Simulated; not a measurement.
**PdF$_{2}$: computed properties**

The calculation used an electronic-structure code, DFT PBE, scalar-relativistic, plane waves, PAW.

Settings: cutoff 420 eV, Γ-centred mesh 8×8×10 on the computed 6-atom cell, Gaussian smearing of 0.10 eV; no spin polarisation.

The structure is relaxed at this level of theory with its symmetry kept.

```cif
data_structure
_symmetry_space_group_name_H-M 'P4_2/mnm'
_symmetry_Int_Tables_number 136
_cell_length_a 4.9144
_cell_length_b 4.9144
_cell_length_c 3.5158
_cell_angle_alpha 90.000
_cell_angle_beta 90.000
_cell_angle_gamma 90.000
_cell_volume 84.91
loop_
_atom_site_label
_atom_site_type_symbol
_atom_site_symmetry_multiplicity
_atom_site_Wyckoff_symbol
_atom_site_fract_x
_atom_site_fract_y
_atom_site_fract_z
_atom_site_occupancy
Pd1 Pd 2 a 0.00000 0.00000 0.00000 1
F1 F 4 f 0.30214 0.30214 0.00000 1
```

- Space group: P4_2/mnm (No. 136)
- Volume per atom: 14.15 Å³
- Formation energy from the elements' standard states (uncorrected): -1.063 eV/atom
- Kohn–Sham band gap: none (metal)
- Density of states at the Fermi level: 4.62 states/eV per cell
- Löwdin character within 0.5 eV of the Fermi level: Pd 4d 70 %, F 2p 27 %
- Bader charges (e): Pd (2 in the cell) 1.17, F (4 in the cell) -0.58

Spin polarisation was left out, and a magnetic state may lie lower.

Timing: 3 timed runs behind this took 3.8 to 97 s of wall time each, on one thread of Arm Neoverse V2 (where recorded). Of these: PBE single point, 97 s. Launch command of the longest: `dft run input.yaml --threads 1 --pin off --max-ram 2560MiB --backend cpu --events-out ev --progress --plain --runs-dir out`. Some hosts were shared, and the program was a development build.
